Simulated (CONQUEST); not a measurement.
SnS2 (Berndtite-2T):

```xyz
6
Lattice="3.6390 0.0000 0.0000 0.0000 5.8680 0.0000 0.0000 0.0000 6.3029" Properties=species:S:1:pos:R:3 pbc="T T T"
Sn    1.7956    0.0265    3.1204
Sn    3.6151    0.0265    6.2719
S     0.0087    4.3950    2.0810
S     1.8282    4.3950    5.2324
S     1.8183    1.4353    1.0593
S     3.6378    1.4353    4.2108
```

The cell isn't the ideal one: atoms moved at random, drawn with an rms of 0.05 Å.

Base run:

```yaml
Program: CONQUEST 1.3
Functional: PBE
Potentials_or_basis: PseudoDojo NC PBE, DZP, multi-site functions of range 3 bohr, grid cutoff 120 Ha
k_mesh: 7 × 5 × 4
Occupations: fermi-dirac, width 0.05 eV
Spin: no spin polarisation
```

Its results: band gap on the k mesh 1.83 eV; pressure -0.9 GPa; largest force 1.203 eV/Å.

Q: The run is repeated on the same cell with these changes: potentials or basis from PseudoDojo NC PBE, DZP, multi-site functions of range 3 bohr, grid cutoff 120 Ha to PseudoDojo NC PBE, DZP, multi-site functions of range 12 bohr, grid cutoff 120 Ha. What comes out?

A: Band gap on the k mesh 1.39 eV; pressure 6.6 GPa; largest force 1.134 eV/Å.

Caveats: multi-site functions contract the basis, which raises the energy a little and makes forces and stress less exact; spin-orbit coupling is left out, which moves the levels of the heavy elements; an odd mesh through Γ misses points on the zone boundary, where band edges often lie; the basis of atomic orbitals isn't converged, which shifts pressures, moduli and gaps; the box holds several primitive cells, so bands are folded and the points are those of the box's own zone (some runs).

Run times: of two timed runs behind this (PBE single point), the shorter needed 37 s of wall time and the longer 1.8 min, on one thread of Intel Xeon Platinum 8488C (Sapphire Rapids). Launch command: `Conquest`. The hosts were shared, so the times are rough.
